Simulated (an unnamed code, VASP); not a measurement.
**Si55C53 (Si_C1): VASP beside the unnamed code**

One calculation is typed for both programs; each brings its own data sets. How far apart do they land? The cell is taken from a series of runs on this material, whose earlier steps may have relaxed, scaled, displaced or heated it; both programs get it as it stands.

Program: the unnamed code. Level of theory: plane waves, with VASP 6.6.1 beside it; r2SCAN. Results are calculated unless marked as measured.

## 1. The starting structure

The cell holds 108 atoms: 55 Si and 53 C. Cell: a = 9.236 Å, b = 9.236 Å, c = 15.108 Å, α = 90.0°, β = 90.0°, γ = 120.0°. It derives from SiC (SiC (P6_3mc)). Nearest the centre at fractional (0.556, 0.444, 0.542): Si31 at 0.04 Å, Si54 at 2.17 Å, Si29 at 2.17 Å, Si48 at 2.18 Å, Si27 at 2.24 Å, C101 at 3.10 Å, C78 at 3.11 Å, C89 at 3.12 Å.

## 2. VASP: single point, r2SCAN

A single point takes one fixed geometry, so differences don't come from the geometry; what else differs is listed under the comparison.

Lines of VASP's logs that name or quote its potential files are left out.

The input, INCAR:

```
SYSTEM = Si55C53
PREC = Accurate
ENCUT = 580
EDIFF = 1E-06
NELM = 120
ISMEAR = -1
SIGMA = 0.01
LREAL = Auto
ALGO = Normal
METAGGA = R2SCAN
LASPH = .TRUE.
NBANDS = 296
LORBIT = 11
LWAVE = .FALSE.
LCHARG = .FALSE.
ISIF = 2
ISYM = 0
GGA_COMPAT = .FALSE.
EFERMI = MIDGAP
LMIXTAU = .TRUE.
KPAR = 4
```

The input, POSCAR:

```
Si55C53
1.0
    9.2359949282      0.0000000000      0.0000000000
   -4.6179974641      7.9986062370      0.0000000000
    0.0000000000      0.0000000000     15.1078644027
Si C
55 53
Direct
    0.1110360473      0.2213447065      0.8335562997
    0.2198230788      0.1087789950      0.3300529564
    0.2201363321      0.1097346968      0.6672680290
[... 1 atom line left out ...]
    0.9997909979      0.0000902878      0.4988222499
[... 2 atom lines left out ...]
    0.2203619916      0.4456953540      0.3303574627
    0.2205571940      0.4431236998      0.6674888144
[... 1 atom line left out ...]
    0.9996435713      0.3331204452      0.4985811497
[... 5 atom lines left out ...]
    0.0016128517      0.6687092974      0.4982340634
[... 1 atom line left out ...]
    0.4437540082      0.2192633673      0.8374588544
    0.5528334109      0.1085213440      0.3301771413
    0.5565632243      0.1101896671      0.6677905328
[... 1 atom line left out ...]
    0.3311429477      0.9982493504      0.4981877079
[... 1 atom line left out ...]
    0.4438271218      0.5564184538      0.8375112618
    0.5541870222      0.4452336304      0.3324280236
    0.5564912038      0.4448336051      0.6899846638
[... 1 atom line left out ...]
    0.2997472481      0.3139163593      0.4931067339
[... 1 atom line left out ...]
    0.5536629927      0.4455300561      0.5434824400
[... 1 atom line left out ...]
    0.5537666089      0.7793582640      0.3305581162
    0.5569607487      0.7797066717      0.6675935526
[... 1 atom line left out ...]
    0.3327143196      0.6669710117      0.4982603777
[... 5 atom lines left out ...]
    0.6667379316      0.0002770484      0.4985854390
[... 1 atom line left out ...]
    0.7814876430      0.5568297109      0.8374931733
    0.8914054634      0.4469512278      0.3302637043
    0.8900255327      0.4436608082      0.6678776992
[... 1 atom line left out ...]
    0.6837295690      0.3161648158      0.4920408178
[... 2 atom lines left out ...]
    0.8908796645      0.7797501367      0.3301585781
    0.8904731025      0.7799786759      0.6674283994
[... 1 atom line left out ...]
    0.6859580733      0.7003833080      0.4935637064
[... 3 atom lines left out ...]
    0.1111789720      0.2216759826      0.7082142752
[... 1 atom line left out ...]
    0.2167466179      0.1045304176      0.5419737909
[... 5 atom lines left out ...]
    0.2184800615      0.4453941300      0.5420368739
[... 2 atom lines left out ...]
    0.9993310547      0.6676081865      0.3735114176
[... 5 atom lines left out ...]
    0.3322203297      0.0005281629      0.3734944875
    0.4420544193      0.2169939113      0.7110777958
[... 1 atom line left out ...]
    0.5532254976      0.1070644398      0.5421112165
[... 2 atom lines left out ...]
    0.3279108124      0.3309378737      0.3707269832
    0.4424152286      0.5577686980      0.7112193981
[... 3 atom lines left out ...]
    0.3327013688      0.6668792409      0.3735413635
[... 2 atom lines left out ...]
    0.5544074257      0.7813539949      0.5421058090
[... 3 atom lines left out ...]
    0.7781755441      0.2219477142      0.7082310665
[... 4 atom lines left out ...]
    0.6676564440      0.3321183001      0.3710015710
    0.7835166249      0.5583393295      0.7114511440
[... 1 atom line left out ...]
    0.8927229771      0.4467405782      0.5421252271
[... 2 atom lines left out ...]
    0.6684535992      0.6713446485      0.3710274574
    0.7784426228      0.8889505235      0.7082329285
[... 1 atom line left out ...]
    0.8953390425      0.7831225949      0.5420661931
    0.7783179512      0.8890307853      0.0412708839
```

The input, KPOINTS:

```
Points of the shifted mesh
8
Reciprocal
 0.2500000000  0.2500000000  0.2500000000 1
 0.2500000000  0.2500000000  0.7500000000 1
 0.2500000000  0.7500000000  0.2500000000 1
 0.2500000000  0.7500000000  0.7500000000 1
 0.7500000000  0.2500000000  0.2500000000 1
 0.7500000000  0.2500000000  0.7500000000 1
 0.7500000000  0.7500000000  0.2500000000 1
 0.7500000000  0.7500000000  0.7500000000 1
```

Potentials, in the order of the species: Si and C (PBE family, release 64).

The run is started by

```
$ mpirun -np 8 vasp_std
```

Numbers of over 12 decimals in the logs are rounded to 6 here.

Log:

```text
[banner, memory and clock lines left out]
running    8 mpi-ranks, on    1 nodes
[...]
|                                                                             |
|           W    W    AA    RRRRR   N    N  II  N    N   GGGG   !!!           |
|           W    W   A  A   R    R  NN   N  II  NN   N  G    G  !!!           |
|           W    W  A    A  R    R  N N  N  II  N N  N  G       !!!           |
|           W WW W  AAAAAA  RRRRR   N  N N  II  N  N N  G  GGG   !            |
|           WW  WW  A    A  R   R   N   NN  II  N   NN  G    G                |
|           W    W  A    A  R    R  N    N  II  N    N   GGGG   !!!           |
|                                                                             |
|     For optimal performance we recommend to set                             |
|       NCORE = 2 up to number-of-cores-per-socket                            |
|     NCORE specifies how many cores store one orbital (NPAR=cpu/NCORE).      |
|     This setting can greatly improve the performance of VASP for DFT.       |
[...]
|               ----> ADVICE to this user running VASP <----                  |
|                                                                             |
|     You enforced a specific xc type in the INCAR file but a different       |
|     [... a line on the potential file left out ...]
|     I HOPE YOU KNOW WHAT YOU ARE DOING!                                     |
|                                                                             |

 LDA part: xc-table for (None), standard interpolation
 POSCAR, INCAR and KPOINTS ok, starting setup
[...]
entering main loop
       N       E                     dE             d eps       ncg     rms          rms(c)
DAV:   1     0.119959579053E+04    0.11996E+04   -0.21724E+05  4736   0.149E+03
DAV:   2    -0.103254319075E+04   -0.22321E+04   -0.20975E+04  5752   0.253E+02
DAV:   3    -0.119462207969E+04   -0.16208E+03   -0.16018E+03  5832   0.627E+01
DAV:   4    -0.119827130342E+04   -0.36492E+01   -0.36321E+01  5720   0.102E+01
[...]
DAV:  23    -0.103758891705E+04   -0.81336E-04   -0.14330E-05  5056   0.100E-02    0.431E-02
DAV:  24    -0.103758898394E+04   -0.66886E-04   -0.40186E-05  4992   0.183E-02    0.254E-02
DAV:  25    -0.103758898302E+04    0.91897E-06   -0.63585E-06  4992   0.725E-03
   1 F= -.10375890E+04 E0= -.10375890E+04  d E =0.000000E+00
```

From OUTCAR (step 2):

```text
  FREE ENERGIE OF THE ION-ELECTRON SYSTEM (eV)
  ---------------------------------------------------
  free  energy   TOTEN  =     -1037.5889830213 eV

  energy  without entropy=    -1037.5889830213  energy(sigma->0) =    -1037.58898302
```

The run ends at a pressure of 2.77 GPa, with forces up to 2.5 eV/Å.

## 3. The unnamed code: single point, r2SCAN

The unnamed code runs on its PAW soft_1 files.

The same cell, functional, mesh and smearing now go to the unnamed code.

The input, input.yaml:

```yaml
crystal:
  checkpoint: "../qp2_M2.relax.run"
  host: checkpoint
basis:
  ecutwfc: 500
  xc_grid: 2
hamiltonian:
  xc: r2scan
  pseudopotentials: { kind: paw, paw: { folder: soft_1 } }
kpoints:
  mp_grid: { grid: [2, 2, 2], shift: [0.5, 0.5, 0.5] }
scf:
  occupations: { method: fermi_dirac, width: 0.01 }
  max_iter: 100
output:
  forces: true
  eigenvalues: true
  charged_corrections: { defect_position: [0.555556, 0.444444, 0.541528] }
checkpoint:
  read: "../qp2_M2.relax.run"
  write: "../qp2_M2.point_neutral.run"
  compress: false
  write_wavefunctions: false
  write_every: 100000
```

The run is started by

```
$ dft run input.yaml --threads 8 --pin off --max-ram 15073MiB --backend cpu --events-out ev --progress --plain --runs-dir out
```

Log:

```text
Warning: checkpoint.read: spin treatment differs: saved collinear, current unpolarized; the saved charge density seeds this run and the saved magnetisation is not carried: this deck is unpolarised; the saved density holds an absolute magnetisation of 2.2e0 μB; saved orbitals and DFT+U occupations are not carried; the saved kinetic-energy density and PAW projector densities are carried summed over spin
checkpoint.read: the saved state was converged at a total charge of 2 e, and this run's is 0 e: a saved density that it takes is scaled to its electron count
crystal.checkpoint: the structure is that of <dir>, a `relax` run, at its step 7: its result, under r2scan at a charge of 2 e; 108 atoms read, 0 with a starting moment; this deck's charge is 0 e; crystal.structure_sha256 for this input is
Engine: dft, aarch64-unknown-linux-gnu
Pseudopotentials: kind: paw
Pseudopotential: Si, paw, valence charge 4, recommended cutoff 500 eV (meta_gga), soft_1/Si.paw
Pseudopotential: C, paw, valence charge 4, recommended cutoff 500 eV (meta_gga), soft_1/C.paw
Functional definition: r2SCAN
  parameter k0 = 0.174
  parameter k1 = 0.065
  parameter a1 = 4.9479
  exchange = r2scan_x(k0 = k0, k1 = k1, a1 = a1)
  correlation = r2scan_c
Crystal: 108 atoms, lattice volume = 1116.095 Å³
Basis set: ecut = 500 eV, 28399 PW (Γ), exchange–correlation on 144×144×240 points (8 copies of the dense FFT grid, shifted against one another)
Bands: 324, of which v1, the nominal top of the filled ones, is band 216 counted from 1 (215 counted from 0)
Symmetry: 1 space group operations
Space group: P1 (ITA 1), of the structure as read, at distance tolerance 1.0e-4 Å
k-points: 4 of 8 (time reversal used)
Non-local potential: Si, projectors of the file, l = 0: 2, l = 1: 2, l = 2: 1
Non-local potential: C, projectors of the file, l = 0: 2, l = 1: 2, l = 2: 1
PAW form: soft (Blöchl's): semilocal exchange-correlation on the pseudo side does not see the compensation charge
PAW frozen core: Si, regenerated for the run's functional (the file was generated under x = pbe(κ = 0.804, μ = 0.219515), c = pbe(β = 0.066725))
PAW frozen core: C, regenerated for the run's functional (the file was generated under x = pbe(κ = 0.804, μ = 0.219515), c = pbe(β = 0.066725))
PAW one-centre angular grid: Si, 302 points (default); XC on 160 Gauss nodes
PAW one-centre angular grid: C, 302 points (default); XC on 219 of its mesh's 2255 points in the sphere
Initial density: read from a saved state, or passed on in memory by an earlier SCF of this step, an earlier step, the calling program or the single point that the run made first
Initial wavefunctions: pseudopotential atomic-orbital guess
Functional: x = r2scan, c = r2scan; τ floored in thin density (d = 2e-4 eV/Å³)
iter 1 solved again at ethr=7.37e-4 eV; its pass at ethr=3.10e-3 eV (dr2=3.18e0 eV) is discarded
SCF iter   1: F=—  HF=-48514.984725 eV  |F-HF|=—  |Δ(HF+E_count)|=         —  Δρ=6.59e-3  dr2=3.20e0  dr2_τ=1.63e-2  ethr=7.37e-4  ⟨swp⟩=5.2  Hψ=8290  notcnv=0
preconditioner: auto → Resta (q_TF=auto, 2.329 Å⁻¹)  ε∞=4.3  [insulator: Δε(μ)=2.234 eV  Ē_g=12.695 eV  σ=0.010 eV  W_gap=1.00  n_scr=244 (ndim 8)  ℏωp=23.1 eV  f_vac=0.000  D(μ)=0.00/eV (n_scr^D=0)  ε∞_Penn≈4.3]
SCF iter   2: F=—  HF=-48514.354085 eV  |F-HF|=—  |Δ(HF+E_count)|=   6.31e-1  Δρ=3.65e-3  dr2=4.96e-1  dr2_τ=4.07e-3  ethr=7.37e-4  ⟨swp⟩=6.5  Hψ=2394  notcnv=0
SCF iter   3: F=—  HF=-48514.234882 eV  |F-HF|=—  |Δ(HF+E_count)|=   1.19e-1  Δρ=1.30e-3  dr2=2.15e-2  dr2_τ=9.33e-4  ethr=1.15e-4  ⟨swp⟩=3.0  Hψ=2195  notcnv=0  defer=406
SCF iter   4: F=—  HF=-48514.234406 eV  |F-HF|=—  |Δ(HF+E_count)|=   4.77e-4  Δρ=4.16e-4  dr2=1.75e-3  dr2_τ=2.32e-4  ethr=4.97e-6  ⟨swp⟩=3.0  Hψ=1663  notcnv=0  defer=113
automatic band count: iteration 4 solves 250 bands in place of 324: the levels show a gap, and the empty bands left out lie too high to hold charge; the band table lists the bands solved (type scf.n_extra_bands for more)
SCF iter   5: F=—  HF=-48514.234620 eV  |F-HF|=—  |Δ(HF+E_count)|=   2.14e-4  Δρ=8.64e-5  dr2=7.68e-5  dr2_τ=6.39e-6  ethr=4.06e-7  ⟨swp⟩=2.0  Hψ=1723  notcnv=0  defer=113
SCF iter   6: F=—  HF=-48514.234189 eV  |F-HF|=—  |Δ(HF+E_count)|=   4.31e-4  Δρ=2.03e-5  dr2=5.05e-6  dr2_τ=3.66e-7  ethr=1.78e-8  ⟨swp⟩=2.0  Hψ=1751  notcnv=0  defer=113
SCF iter   7: F=—  HF=-48514.234190 eV  |F-HF|=—  |Δ(HF+E_count)|=   1.40e-6  Δρ=4.96e-6  dr2=2.77e-7  dr2_τ=2.55e-8  ethr=1.17e-9  ⟨swp⟩=2.0  Hψ=1564  notcnv=0  defer=113
SCF iter   8: F=-48514.234190 eV  HF=-48514.234190 eV  |F-HF|=1.52e-8  |Δ(HF+E_count)|=   6.82e-8  Δρ=1.39e-6  dr2=2.79e-8  dr2_τ=3.00e-9  ethr=2.31e-11  ⟨swp⟩=12.8  Hψ=5189  notcnv=0
SCF 1 converged in 8 iterations: F = -48514.234190 eV  dr2 = 2.79e-8
[...]
k-point 1: bands = [... 212 lower, 9.0605, 9.6325, 10.0752, 10.3188, 12.2305, 12.2682, 12.5118, 12.6529, ... 30 higher]
  k-point 2: bands = [... 212 lower, 9.2348, 9.9620, 10.2607, 10.3864, 12.0624, 12.2026, 12.6806, 12.6963, ... 30 higher]
  k-point 3: bands = [... 212 lower, 9.2358, 9.9739, 10.2441, 10.3928, 12.0095, 12.2532, 12.7171, 12.7217, ... 30 higher]
```

It took 84 s on 8 threads of Arm Neoverse V1, shared host; peak memory 8.1 GiB.

The column dr2 measures how far the density is from self-consistency, as an energy; F and HF (Harris–Foulkes) agree once it is small.

## 4. Comparison

Known differences besides the potentials themselves: VASP keeps PBE cores, the unnamed code makes them for the functional; the cutoff is 500 eV in the unnamed code and 580 eV in VASP (PREC = Accurate, projectors in real space). Total energies have different zeros and are not compared.

Compared:

```tsv
quantity	unnamed code	VASP	difference
gap on the k mesh (eV)	1.617	1.627	-0.010
```

Forces on 7 of the 108 atoms, those with the largest forces and the largest differences (eV/Å; atoms numbered as in POSCAR):

```tsv
atom	unnamed code x, y, z	VASP x, y, z
Si27	-0.039, -0.112, -2.419	-0.038, -0.111, -2.453
Si29	0.957, 1.216, 0.508	0.984, 1.231, 0.522
Si48	-1.939, 1.109, 1.063	-1.960, 1.121, 1.075
Si54	-0.558, -1.574, 0.415	-0.557, -1.602, 0.428
C76	-0.023, -0.351, 1.214	-0.022, -0.344, 1.215
C82	-0.403, 0.250, 1.240	-0.396, 0.246, 1.241
C99	0.340, 0.226, 1.128	0.333, 0.221, 1.129
```

The forces differ by 4.4 meV/Å r.m.s., which is 1.2 % of the r.m.s. force of 0.376 eV/Å (both taken over all components). A gap on the mesh is an upper bound, since the band edges may lie between its points. VASP's last cycles still show a density residual of 3e-03, so its state may not be settled.

## 5. Outcome

| Quantity | Value |
| --- | --- |
| r.m.s. force difference (single point, r2SCAN) | 1.2 % of the r.m.s. force |

The r.m.s. force difference is 1.2 % of the r.m.s. force (single point, r2SCAN), within the 3 % picked in this series as the mark of a large difference. How closely two codes agree says nothing of how well the functional describes the real material.

[Lines on the potential files, build, host, timing and source positions are cut from VASP's logs without a mark.]

[Logs are printed without paths, hosts, clocks, repeated set-up lines and the standing remarks that a program may print on its own settings, such as how far it seeks lower states.]

[Hosts, paths, dates, database ids (printed as entryN), source tags and the programs' standing remarks are cut or masked in the printed files.]

[VASP runs that did not converge can be left out without a line of their own.]
